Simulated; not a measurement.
## NbRu: the effect of functional

Crystal: NbRu.

```
CELL_PARAMETERS angstrom
3.00000 0.00000 0.00000
0.00000 3.00000 0.00000
0.00000 0.00000 3.38000
ATOMIC_POSITIONS crystal
Ru 0.50000 0.50000 0.50000
Nb 0.00000 0.00000 0.00000
```

Alike in all runs:

- Program: an electronic-structure code
- Task: band structure
- Potentials or basis: all-electron LAPW, scalar-relativistic
- Cutoff: 256 eV (chosen from the basis error)
- Basis error allowed: 0.001 eV/atom
- k mesh: 9 × 9 × 8
- Occupations: fermi-dirac, width 0.05 eV
- Spin: no spin polarisation

```tsv
functional	pressure (GPa)
PBE	12.9
LDA	-0.4
PBEsol	?
```

Question: What does the run with functional PBEsol give?

Answer: Pressure 4.6 GPa.

Run times: 3 timed runs behind this (inputs of 2 atoms) took 64 to 84 s of wall time each, on one thread of Intel Xeon at 2.5 GHz (Skylake/Cascade Lake). The hosts were shared, and the program was a development build.
